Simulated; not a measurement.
# CdTe (P3_121): settings compared

One crystal, CdTe, is run at these levels: r2SCAN0, LC-wPBE+d4; tasks: single point.

Program: an electronic-structure code. These are calculated values, not measurements. Logs are shortened: lines on timing, memory, paths and dates and some standing lists are left out, and cuts for length are marked.

## Step 1: The crystal as given

Symmetry: P3_121, No. 152, trigonal system. Conventional cell: a = 4.624 Å, b = 4.624 Å, c = 10.500 Å, α = 90.00°, β = 90.00°, γ = 120.00°. Around Te (site symmetry 2) lie 4 Cd at 2.89 to 2.91 Å. Cd (site symmetry 2) is surrounded by 4 Te at 2.89 to 2.91 Å.

Measurements of this composition are mostly on another form, of space group No. 216.

## Step 2: Single point, r2SCAN0 (volume scaled by 1.04)

Contents of run.py:

```python
import json

import ase.io
import numpy as np

import dft as az

atoms = ase.io.read("CdTe.cif")
atoms.info.pop("occupancy", None)

calculation = (
    az.Crystal.from_ase(atoms)
    .calculation()
    .kpoints(4, 4, 2)
    .functional("r2scan0")
    .pseudopotentials(kind="paw")
    .occupations(method="methfessel_paxton", width=0.1)
    .forces()
    .stress()
    .band_table(publish=True)
)
outcome = calculation.run(threads=2, events_out="events.jsonl")

report = outcome.report
for line in open("events.jsonl"):
    event = json.loads(line)
    if event["event"] == "scf_iter":
        d = event["data"]
        print(f"SCF {d['iter']:3d}  HF = {d['harris_foulkes_ev']:.6f} eV  dr2 = {d['dr2_ev']:.2e} eV")
    elif event["event"] in ("relax_step", "md_step"):
        d = event["data"]
        print(f"{event['event']} {d['step']:3d}  E = {d['lagrangian_ev']:.6f} eV")
np.set_printoptions(precision=5, suppress=True, linewidth=110)
print("converged:", report["converged"], "after", report["n_iterations"], "iterations")
print(f"free energy {report['free_energy_ev']:.6f} eV, Fermi level {report['fermi_energy_ev']:.4f} eV")
for key in ("band_edges_ev", "magnetization_mub", "site_moments_mub", "site_moments_nc_mub", "forces_ev_ang",
                "stress_gpa"):
    if report.get(key) is not None:
        print(key, np.array(report[key]), sep="\n")
```

Contents of CdTe.cif:

```cif
data_CdTe
_cell_length_a 4.68487573
_cell_length_b 4.68487573
_cell_length_c 10.63824690
_cell_angle_alpha 90.00000000
_cell_angle_beta 90.00000000
_cell_angle_gamma 120.00000000
_space_group_name_H-M_alt 'P3_121'
_space_group_name_Hall 'P 31 2"'
_space_group_IT_number 152
loop_
_space_group_symop_operation_xyz
'x,y,z'
'-y,x-y,z+1/3'
'-x+y,-x,z+2/3'
'y,x,-z'
'x-y,-y,-z+2/3'
'-x,-x+y,-z+1/3'
loop_
_atom_site_label
_atom_site_type_symbol
_atom_site_symmetry_multiplicity
_atom_site_Wyckoff_symbol
_atom_site_fract_x
_atom_site_fract_y
_atom_site_fract_z
_atom_site_occupancy
Te1 Te 3 b 0.4973574600 0.4973574600 0.5000000000 1
Cd1 Cd 3 a 0.4938834100 0.4938834100 0.0000000000 1
```

Potentials or basis: built-in PAW.

On the command line:

```console
> python run.py
```

What it wrote:

```text
DeckWarning: basis.ecutwfc = 500 eV, auto-derived from the records' recommended cutoffs: set by Te (their level for a meta-GGA)
DeckWarning: output.stress: scf.convergence.dr2_threshold = 1e-7 eV (the SCF's general default) is looser than the 6e-10 eV advised for a printed stress (1e-10 eV for each atom of the cell: 6). What an SCF threshold leaves in a stress goes as its square root, and in the free energy as the threshold itself, and one threshold admits the most on a small cell: of the crystals measured, under no hybrid functional and no lock of the mo [...]
DeckWarning: output.stress: scf.exx.energy_threshold = 1e-6 eV is looser than the 6e-8 eV advised for a stress under a hybrid functional (1e-8 eV for each atom of the cell: 6). Every SCF of the exchange loop can meet its threshold on dr2 while the loop round them stops early: no threshold on dr2 bounds what that leaves in the stress. Set scf.exx.energy_threshold to 6e-8 eV or tighter. The threshold is the loop's pass mark: a loop [...]
PlacementWarning: RAYON_NUM_THREADS=2 ignored (pool sized by the plan → 2); use plan(threads=…)
SCF   1  HF = -45791.626428 eV  dr2 = 2.33e-02 eV
SCF   2  HF = -45791.646536 eV  dr2 = 4.49e-03 eV
SCF   3  HF = -45791.649646 eV  dr2 = 3.00e-04 eV
SCF   4  HF = -45791.649674 eV  dr2 = 2.63e-05 eV
SCF   5  HF = -45791.649671 eV  dr2 = 1.23e-06 eV
SCF   1  HF = -45791.101934 eV  dr2 = 1.54e-02 eV
SCF   2  HF = -45791.100021 eV  dr2 = 3.17e-03 eV
SCF   3  HF = -45791.118949 eV  dr2 = 8.99e-04 eV
SCF   4  HF = -45791.118876 eV  dr2 = 1.55e-04 eV
SCF   5  HF = -45791.119493 eV  dr2 = 6.99e-05 eV
SCF   6  HF = -45791.119476 eV  dr2 = 5.61e-06 eV
SCF   1  HF = -45791.119986 eV  dr2 = 1.51e-05 eV
SCF   2  HF = -45791.120006 eV  dr2 = 1.04e-06 eV
SCF   3  HF = -45791.120007 eV  dr2 = 7.20e-08 eV
SCF   4  HF = -45791.120007 eV  dr2 = 8.15e-09 eV
SCF   5  HF = -45791.120007 eV  dr2 = 7.37e-10 eV
converged: True after 16 iterations
free energy -45791.119987 eV, Fermi level 7.5227 eV
band_edges_ev
[6.74019 8.30301]
magnetization_mub
0.0
forces_ev_ang
[[ 0.01036  0.01794 -0.     ]
 [-0.02071  0.      -0.     ]
 [ 0.01036 -0.01794  0.     ]
 [ 0.00285  0.00494 -0.     ]
 [-0.0057   0.      -0.     ]
 [ 0.00285 -0.00494  0.     ]]
stress_gpa
[[-3.2668   0.      -0.     ]
 [ 0.      -3.2668  -0.     ]
 [-0.      -0.      -3.40917]]
```

It took 74 s on 2 threads of Intel Xeon 6975P-C (Granite Rapids), shared host; peak memory 3.7 GiB.

What came out:

| Property | Result |
| --- | --- |
| Free energy | -45791.1200 eV |
| Pressure | -3.3 GPa |
| Largest force | 0.021 eV/Å |
| Band gap on the k mesh | 1.56 eV, direct |

Forces in eV/Å, atoms in the order of the input:
```
Te   0.010  0.018  0.000
Te  -0.021  0.000  0.000
Te   0.010 -0.018  0.000
Cd   0.003  0.005  0.000
Cd  -0.006  0.000  0.000
Cd   0.003 -0.005  0.000
```

Caveat: the PAW data sets were made with another functional, which shifts forces and pressure a little; spin-orbit coupling is left out, which moves the levels of the heavy elements; the thresholds are loose for stress.

## Step 3: Single point, LC-wPBE+d4

Changes to run.py since step 2:

```diff
@@ -7,4 +7,3 @@
 
-atoms = ase.io.read("CdTe.cif")
-atoms.info.pop("occupancy", None)
+atoms = ase.io.read("CdTe.xyz")
 
@@ -14,5 +13,10 @@
     .kpoints(4, 4, 2)
-    .functional("r2scan0")
-    .pseudopotentials(kind="paw")
+    .functional("lc_wpbe", dispersion="d4")
+    .pseudopotentials(kind="paw", core="large")
+    .scf(extra_bands=16)
     .occupations(method="methfessel_paxton", width=0.1)
+    .density()
+    .potential()
+    .output_files(volumetric_format="npy")
+    .electron_localization_function()
     .forces()
@@ -36,3 +40,3 @@
 for key in ("band_edges_ev", "magnetization_mub", "site_moments_mub", "site_moments_nc_mub", "forces_ev_ang",
-                "stress_gpa"):
+                "stress_gpa", "kpoints_frac", "eigenvalues_ev"):
     if report.get(key) is not None:
```

Contents of CdTe.xyz:

```xyz
6
Lattice="4.6240263021 0.0000000000 0.0000000000 -2.3120131510 4.0045242454 0.0000000000 0.0000000000 0.0000000000 10.5000722100" Properties=species:S:1:pos:R:3 pbc="T T T"
Te     1.1498969883      1.9916800072      5.2500361050
Te    -1.1621161627      2.0128442382      1.7500120354
Te     2.3242323255      0.0000000000      8.7500601746
Cd     1.1418649390      1.9777680897      0.0000000000
Cd    -1.1701482120      2.0267561557      7.0000481404
Cd     2.3402964241      0.0000000000      3.5000240696
```

Potentials or basis: built-in PAW large core.

On the command line:

```console
> python run.py
```

Wall time 59 s (2 threads of Intel Xeon 6975P-C (Granite Rapids), shared host); peak memory 2.6 GiB.

The run converged. Its results:

- Free energy: -39592.2839 eV
- Pressure: -5.8 GPa
- Largest force: 0.028 eV/Å
- Band gap on the k mesh: 5.03 eV, indirect (least direct gap 5.10 eV)

Forces in eV/Å, atoms in the order of the input:
```
Te   0.014  0.025  0.000
Te   0.014 -0.025  0.000
Te  -0.028  0.000  0.000
Cd   0.006  0.010  0.000
Cd   0.006 -0.010  0.000
Cd  -0.012  0.000  0.000
```

Stress tensor (GPa, compression positive):
```
-5.70  0.00  0.00
 0.00 -5.70  0.00
 0.00  0.00 -5.89
```

Levels at points of the mesh, in eV from the valence-band top:
| k point | band 35 | band 36 | band 37 | band 38 | band 39 | band 40 | band 41 | band 42 | band 43 | band 44 |
| --- | --- | --- | --- | --- | --- | --- | --- | --- | --- | --- |
| (0.00, 0.00, 0.00) | -0.87 | -0.69 | -0.69 | -0.63 | -0.07 | 5.03 | 7.42 | 7.42 | 9.49 | 9.49 |
| (0.00, 0.00, -0.50) | -1.86 | -0.89 | -0.73 | -0.73 | 0.00 | 6.62 | 6.62 | 7.38 | 8.96 | 10.06 |
| (0.00, -0.50, 0.00) | -2.69 | -2.05 | -1.86 | -1.50 | -1.34 | 6.40 | 6.74 | 7.49 | 7.82 | 7.87 |
| (0.00, -0.50, -0.50) | -2.70 | -1.97 | -1.95 | -1.61 | -1.18 | 6.10 | 7.13 | 7.85 | 7.89 | 9.56 |

Caveat: the PAW data sets were made with another functional, which shifts forces and pressure a little; spin-orbit coupling is left out, which moves the levels of the heavy elements; this set keeps more shells in the core, which shifts pressures and gaps; the dispersion damping was fitted for another functional or another form of the correction; the thresholds are loose for stress. A k mesh can miss the band edges.
